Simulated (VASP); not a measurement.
# BeH2O2 (Behoite (deuterated)) (P2_12_12_1) in VASP: notebook

One crystal, BeH2O2 (Behoite (deuterated)), is run at these levels: PBE, r2SCAN; tasks: electric field gradients.

All numbers are computed with VASP 6.6.1; they aren't measurements. Logs are shortened: lines on timing, memory, paths and dates and some standing lists are left out, and cuts for length are marked.

### Step 1. Starting point

It takes space group P2_12_12_1 (No. 19, orthorhombic). Conventional cell: a = 4.526 Å, b = 4.631 Å, c = 7.019 Å, α = 90.00°, β = 90.00°, γ = 90.00°. Around Be (site symmetry 1) lie 4 O at 1.62 to 1.64 Å. H (site symmetry 1) is surrounded by 1 O at 0.96 Å. H (site symmetry 1) has 1 O at 0.97 Å as nearest neighbours. Around O (site symmetry 1) lie 1 H at 0.96 Å. O (site symmetry 1) has 1 H at 0.97 Å as nearest neighbours.

### Step 2. Electric field gradients, PBE

The input, INCAR:

```
  PREC = Accurate
  ENCUT = 520
  EDIFF = 1E-8
  ISMEAR = -1
  SIGMA = 0.02
  LREAL = Auto
  LASPH = T
  NELM = 80
  ALGO = Fast
  ISIF = 2
  LWAVE = F
  LCHARG = F
  GGA = PE
  LEFG = T
  NBANDS = 48
```

The input, KPOINTS:

```
regular mesh
0
Gamma
  5 5 4
```

The input, POSCAR:

```
BeH2O2
1.0
    4.5259000000      0.0000000000      0.0000000000
    0.0000000000      4.6314000000      0.0000000000
    0.0000000000      0.0000000000      7.0193000000
Be H O
4 8 8
Direct
    0.0340000000      0.7046000000      0.6274000000
    0.4660000000      0.2954000000      0.1274000000
    0.5340000000      0.7954000000      0.3726000000
    0.9660000000      0.2046000000      0.8726000000
    0.2740000000      0.0940000000      0.5640000000
    0.2260000000      0.9060000000      0.0640000000
    0.7740000000      0.4060000000      0.4360000000
    0.7260000000      0.5940000000      0.9360000000
    0.3520000000      0.4270000000      0.7786000000
    0.1480000000      0.5730000000      0.2786000000
    0.8520000000      0.0730000000      0.2214000000
    0.6480000000      0.9270000000      0.7214000000
    0.1892000000      0.1081000000      0.0450000000
    0.3108000000      0.8919000000      0.5450000000
    0.6892000000      0.3919000000      0.9550000000
    0.8108000000      0.6081000000      0.4550000000
    0.1527000000      0.4120000000      0.7276000000
    0.3473000000      0.5880000000      0.2276000000
    0.6527000000      0.0880000000      0.2724000000
    0.8473000000      0.9120000000      0.7724000000
```

Potentials or basis: VASP PAW PBE potentials, release 64 (Be, H, O).

Run with:

```sh
cat potpaw_PBE.64/Be/POTCAR potpaw_PBE.64/H/POTCAR potpaw_PBE.64/O/POTCAR > POTCAR
mpirun -np 1 vasp_std > vasp.out
```

OUTCAR:

```text
PREC = Accurate
   ENCUT = 520
   EDIFF = 1E-8
   ISMEAR = -1
   LREAL = Auto
   LASPH = T
   NELM = 80
   ISIF = 2
   GGA = PE

 ion  position               nearest neighbor table
   1  0.034  0.705  0.627-  17 1.62  14 1.63  20 1.63  16 1.64
   2  0.466  0.295  0.127-  18 1.62  13 1.63  19 1.63  15 1.64
   3  0.534  0.795  0.373-  19 1.62  16 1.63  18 1.63  14 1.64
   4  0.966  0.205  0.873-  20 1.62  15 1.63  17 1.63  13 1.64
   5  0.274  0.094  0.564-  14 0.96
   6  0.226  0.906  0.064-  13 0.96
   7  0.774  0.406  0.436-  16 0.96
   8  0.726  0.594  0.936-  15 0.96
   9  0.352  0.427  0.779-  17 0.97
  10  0.148  0.573  0.279-  18 0.97
  11  0.852  0.073  0.221-  19 0.97
  12  0.648  0.927  0.721-  20 0.97
  13  0.189  0.108  0.045-   6 0.96   2 1.63   4 1.64
  14  0.311  0.892  0.545-   5 0.96   1 1.63   3 1.64
  15  0.689  0.392  0.955-   8 0.96   4 1.63   2 1.64
  16  0.811  0.608  0.455-   7 0.96   3 1.63   1 1.64
  17  0.153  0.412  0.728-   9 0.97   1 1.62   4 1.63
  18  0.347  0.588  0.228-  10 0.97   2 1.62   3 1.63
  19  0.653  0.088  0.272-  11 0.97   3 1.62   2 1.63
  20  0.847  0.912  0.772-  12 0.97   4 1.62   1 1.63

  LATTYP: Found a simple orthorhombic cell.
 ALAT       =     4.5259000000
 B/A-ratio  =     1.0233102808
 C/A-ratio  =     1.5509180494

  Lattice vectors:

 A1 = (   4.5259000000,   0.0000000000,   0.0000000000)
 A2 = (   0.0000000000,   4.6314000000,   0.0000000000)
 A3 = (   0.0000000000,   0.0000000000,   7.0193000000)

Analysis of symmetry for initial positions (statically):
=====================================================================
 Subroutine PRICEL returns:
 Original cell was already a primitive cell.

 Routine SETGRP: Setting up the symmetry group for a
 simple orthorhombic supercell.

 Subroutine GETGRP returns: Found  4 space group operations
 (whereof  1 operations were pure point group operations)
 out of a pool of  8 trial point group operations.

The static configuration has the point symmetry C_1 .
 The point group associated with its full space group is D_2 .

Analysis of symmetry for dynamics (positions and initial velocities):
[... 1332 lines left out ...]

 [... further k-points ...]

 [bands above 44 left out]

------------------------ aborting loop because EDIFF is reached ----------------------------------------

  FORCE on cell =-STRESS in cart. coord.  units (eV):
  Direction    XX          YY          ZZ          XY          YZ          ZX
  --------------------------------------------------------------------------------------
  -------------------------------------------------------------------------------------
  Total        4.3731850      6.6772109      2.5182266      0.0000000      0.0000000      0.0000000
  in kB       47.6208764     72.7100802     27.4216977      0.0000000      0.0000000      0.0000000
  external PRESSURE =      49.2508848 kB  Pullay stress =       0.0000000 kB

 VOLUME and BASIS-vectors are now :
 -----------------------------------------------------------------------------
  energy-cutoff  :      520.00
  volume of cell :      147.13
      direct lattice vectors                 reciprocal lattice vectors
     4.525900000  0.000000000  0.000000000     0.220950529  0.000000000  0.000000000
     0.000000000  4.631400000  0.000000000     0.000000000  0.215917433  0.000000000
     0.000000000  0.000000000  7.019300000     0.000000000  0.000000000  0.142464348

 POSITION                                       TOTAL-FORCE (eV/Angst)
 -----------------------------------------------------------------------------------
      0.15388      3.26328      4.40391        -0.006694     -0.065388     -0.164358
      2.10907      1.36812      0.89426         0.006694      0.065388     -0.164358
      2.41683      3.68382      2.61539        -0.006694      0.065388      0.164358
      4.37202      0.94758      6.12504         0.006694     -0.065388      0.164358
      1.24010      0.43535      3.95889        -0.236513      1.006083      0.160148
      1.02285      4.19605      0.44924         0.236513     -1.006083      0.160148
[... 12 lines left out ...]
      2.95405      0.40756      1.91206        -0.054363      0.063883      0.207792
      3.83480      4.22384      5.42171         0.054363     -0.063883      0.207792
 -----------------------------------------------------------------------------------
    total drift:                                0.000000     -0.000000      0.000000

  FREE ENERGIE OF THE ION-ELECTRON SYSTEM (eV)
  ---------------------------------------------------
  free  energy   TOTEN  =      -116.1685952108 eV

  energy  without entropy=     -116.1685952108  energy(sigma->0) =     -116.16859521

 Electric field gradients (V/A^2)
---------------------------------------------------------------------
 ion       V_xx      V_yy      V_zz      V_xy      V_xz      V_yz
---------------------------------------------------------------------
   1       0.035    -0.952     0.917     0.054     0.062     0.201
   2       0.035    -0.952     0.917     0.054    -0.062    -0.201
   3       0.035    -0.952     0.917    -0.054    -0.062     0.201
   4       0.035    -0.952     0.917    -0.054     0.062    -0.201
   5     -19.299    40.210   -20.911    -9.969    -2.131     7.555
   6     -19.299    40.210   -20.911    -9.969     2.131    -7.555
[... 12 lines left out ...]
  19      87.976   -44.733   -43.243   -14.946   -51.310   -19.891
  20      87.976   -44.733   -43.243   -14.946    51.310    19.891
---------------------------------------------------------------------

 Electric field gradients after diagonalization (V/A^2)
 (convention: |V_zz| > |V_xx| > |V_yy|)
----------------------------------------------------------------------
 ion       V_xx      V_yy      V_zz     asymmetry (V_yy - V_xx)/ V_zz
----------------------------------------------------------------------
   1       0.944     0.032    -0.976       0.934
   2       0.944     0.032    -0.976       0.934
   3       0.944     0.032    -0.976       0.934
   4       0.944     0.032    -0.976       0.934
   5     -22.394   -20.397    42.791       0.047
   6     -22.394   -20.397    42.791       0.047
[... 12 lines left out ...]
  19     -77.958   -28.097   106.054       0.470
  20     -77.958   -28.097   106.054       0.470
----------------------------------------------------------------------

           NMR quadrupolar parameters

 Cq : quadrupolar parameter    Cq=e*Q*V_zz/h
 eta: asymmetry parameters     (V_yy - V_xx)/ V_zz
 Q  : nuclear electric quadrupole moment in mb (millibarn)
----------------------------------------------------------------------
 ion       Cq(MHz)       eta       Q (mb)
----------------------------------------------------------------------
   1      -0.002       0.934       1.000
   2      -0.002       0.934       1.000
   3      -0.002       0.934       1.000
   4      -0.002       0.934       1.000
   5       0.103       0.047       1.000
   6       0.103       0.047       1.000
[... 12 lines left out ...]
  19       0.256       0.470       1.000
  20       0.256       0.470       1.000
----------------------------------------------------------------------
```

Wall time 7.9 min (1 thread of Intel Xeon Platinum 8375C at 2.90GHz (Ice Lake), shared host); peak memory 0.31 GiB.

What came out:

```yaml
Free_energy: -116.1686 eV
Pressure: 4.9 GPa
Largest_force: 1.046 eV/Å
Band_gap_on_the_k_mesh: 5.52 eV, direct
```

Forces in eV/Å, atoms in the order of the input:
```
Be  -0.007 -0.065 -0.164
Be   0.007  0.065 -0.164
Be  -0.007  0.065  0.164
Be   0.007 -0.065  0.164
H   -0.237  1.006  0.160
H    0.237 -1.006  0.160
H   -0.237 -1.006 -0.160
H    0.237  1.006 -0.160
H    0.454  0.036  0.212
H   -0.454 -0.036  0.212
H    0.454 -0.036 -0.212
H   -0.454  0.036 -0.212
O   -0.317  0.906 -0.004
O    0.317 -0.906 -0.004
O   -0.317 -0.906  0.004
O    0.317  0.906  0.004
O   -0.054 -0.064 -0.208
O    0.054  0.064 -0.208
O   -0.054  0.064  0.208
O    0.054 -0.064  0.208
```

Stress tensor (GPa, compression positive):
```
4.76 0.00 0.00
0.00 7.27 0.00
0.00 0.00 2.74
```

Electric field gradients, principal values (V/Å²):
```tsv
atom	Vxx	Vyy	Vzz
1 Be	0.032	0.944	-0.976
2 Be	0.032	0.944	-0.976
3 Be	0.032	0.944	-0.976
4 Be	0.032	0.944	-0.976
5 H	-20.397	-22.394	42.791
6 H	-20.397	-22.394	42.791
7 H	-20.397	-22.394	42.791
8 H	-20.397	-22.394	42.791
9 H	-18.565	-20.360	38.926
10 H	-18.565	-20.360	38.926
11 H	-18.565	-20.360	38.926
12 H	-18.565	-20.360	38.926
13 O	-26.994	-77.518	104.513
14 O	-26.994	-77.518	104.513
15 O	-26.994	-77.518	104.513
16 O	-26.994	-77.518	104.513
17 O	-28.097	-77.958	106.054
18 O	-28.097	-77.958	106.054
19 O	-28.097	-77.958	106.054
20 O	-28.097	-77.958	106.054
```

Caveat: an odd mesh through Γ misses points on the zone boundary, where band edges often lie; forces of over 1 eV/Å show positions far from the minimum, so gaps and moduli don't describe the material at rest.

[end of part 1 of 2]
